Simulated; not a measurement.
AgRhO2 (R-3m) from a database structure, relaxed with r2SCAN in a PAW code. The symmetry is R-3m (No. 166, trigonal); conventional cell a = 3.074 Å, c = 18.686 Å, 12.75 Å³ an atom. Ag is surrounded by 2 O at 2.10 Å; Rh is surrounded by 6 O at 2.04 Å; O is surrounded by 3 Rh at 2.04 Å and 1 Ag at 2.10 Å.

The axes x, y and z are those of this cell:
```yaml
crystal:
  lattice:
    - [1.53724, 0.88752, 6.22876]
    - [-1.53724, 0.88752, 6.22876]
    - [0.00000, -1.77505, 6.22876]
  atoms:
    - { symbol: Ag, position: [0.00000, 0.00000, 0.00000] }
    - { symbol: Rh, position: [0.50000, 0.50000, 0.50000] }
    - { symbol: O, position: [0.88742, 0.88742, 0.88742] }
    - { symbol: O, position: [0.11258, 0.11258, 0.11258] }
```

Unstrained: PBE gives an indirect gap of 0.469 eV, from k = (-0.010, 0.354, -0.370) to k = (0.096, 0.414, 0.414); the least direct gap is 0.713 eV at k = (0.100, 0.400, 0.400). The r2SCAN gap is indirect, 0.859 eV (k = (-0.010, 0.354, -0.370) to k = (0.096, 0.414, 0.414)), below the direct gap of 1.113 eV at k = (0.100, 0.400, 0.400). HSE06 gives an indirect gap of 2.111 eV, from k = (-0.010, 0.354, -0.370) to k = (0.096, 0.414, 0.414); the least direct gap is 2.456 eV at k = (0.100, 0.400, 0.400). Meshes: PBE 10×10×10, r2SCAN 10×10×10, HSE06 6×6×6. Strains are changes of length per length. After each strain the atoms were relaxed again with r2SCAN within the symmetry that the strain leaves, so tilts or polar shifts that break it weren't tested; points keep the names that they have in the unstrained zone. Spin-unpolarised throughout; all numbers are computed.

Problem. Estimate what isotropic +1.61 % on every length does to the gap.

Solution. PBE: the gap goes from 0.469 to 0.395 eV (-0.074 eV); the edges go from (-0.010, 0.354, -0.370) → (0.096, 0.414, 0.414) to (0.427, -0.479, -0.474) → (0.094, 0.411, 0.411). r2SCAN: the gap goes from 0.859 to 0.763 eV (-0.096 eV); the edges go from (-0.010, 0.354, -0.370) → (0.096, 0.414, 0.414) to (0.427, -0.479, -0.474) → (0.094, 0.411, 0.411). HSE06: the gap goes from 2.111 to 2.046 eV (-0.065 eV); the edges go from (-0.010, 0.354, -0.370) → (0.096, 0.414, 0.414) to (0.427, -0.479, -0.474) → (0.100, 0.400, 0.400). The r2SCAN energy rises by 14.6 meV an atom.

Problem. Estimate what biaxial +1.79 % in x and y, z held does to the gap.

Solution. PBE: the gap goes from 0.469 to 0.449 eV (-0.020 eV); the edges go from (-0.010, 0.354, -0.370) → (0.096, 0.414, 0.414) to (0.438, -0.490, -0.469) → (0.089, 0.409, 0.409). r2SCAN: the gap goes from 0.859 to 0.827 eV (-0.032 eV); the edges go from (-0.010, 0.354, -0.370) → (0.096, 0.414, 0.414) to (0.438, -0.490, -0.469) → (0.089, 0.409, 0.409). HSE06: the gap goes from 2.111 to 2.150 eV (+0.039 eV); the edges go from (-0.010, 0.354, -0.370) → (0.096, 0.414, 0.414) to (0.438, -0.490, -0.469) → (0.089, 0.409, 0.409). The r2SCAN energy rises by 8.2 meV an atom.

Problem. Estimate what uniaxial +0.44 % along x, other directions held does to the gap.

Solution. PBE: the gap goes from 0.469 to 0.466 eV (-0.003 eV); the edges go from (-0.010, 0.354, -0.370) → (0.096, 0.414, 0.414) to (0.365, -0.365, 0) → (0.096, 0.414, 0.414). r2SCAN: the gap goes from 0.859 to 0.855 eV (-0.004 eV); the edges go from (-0.010, 0.354, -0.370) → (0.096, 0.414, 0.414) to (0.365, -0.365, 0) → (0.096, 0.414, 0.414). HSE06: the gap goes from 2.111 to 2.108 eV (-0.003 eV); the edges go from (-0.010, 0.354, -0.370) → (0.096, 0.414, 0.414) to (0.365, -0.365, 0) → (0.096, 0.414, 0.414). The r2SCAN energy rises by 0.2 meV an atom.

Problem. Estimate what isotropic +5.1 % on every length does to the gap.

Solution. PBE: the gap goes from 0.469 to 0.135 eV (-0.334 eV); the edges go from (-0.010, 0.354, -0.370) → (0.096, 0.414, 0.414) to (0.458, -0.490, -0.479) → (-0.401, -0.401, -0.086); so small a gap is at the limit of these settings. r2SCAN: the gap goes from 0.859 to 0.474 eV (-0.385 eV); the edges go from (-0.010, 0.354, -0.370) → (0.096, 0.414, 0.414) to T → (-0.401, -0.401, -0.086). HSE06: the gap goes from 2.111 to 1.673 eV (-0.438 eV); the edges go from (-0.010, 0.354, -0.370) → (0.096, 0.414, 0.414) to (0.458, -0.490, -0.479) → (0.100, 0.400, 0.400). The r2SCAN energy rises by 127.2 meV an atom.

The runs are scalar-relativistic, without spin-orbit coupling.

Where an edge lies off the special points, it is a point of the mesh or the k point where a search put PBE's edge or least direct gap, reused for the other functionals, whose own edges may lie a little apart.

Coordinates of k points refer to the reciprocal vectors of the primitive cell of the runs.

Wall-clock times with 4 atoms in the input: PBE single point (5 runs), 2.7 to 5.9 s each; r2SCAN single point (5 runs), 7.6 to 13 s each; HSE06 single point (5 runs), 96 s to 2.1 min each. They ran on 4 threads of Arm Neoverse V1. Launch command: `dft run input.yaml --threads 4 --pin off --max-ram 4608MiB --backend cpu --events-out ev --progress --plain --runs-dir out`. The times give a sense of scale, and aren't a controlled comparison. The hosts were shared, and the program was a development build.
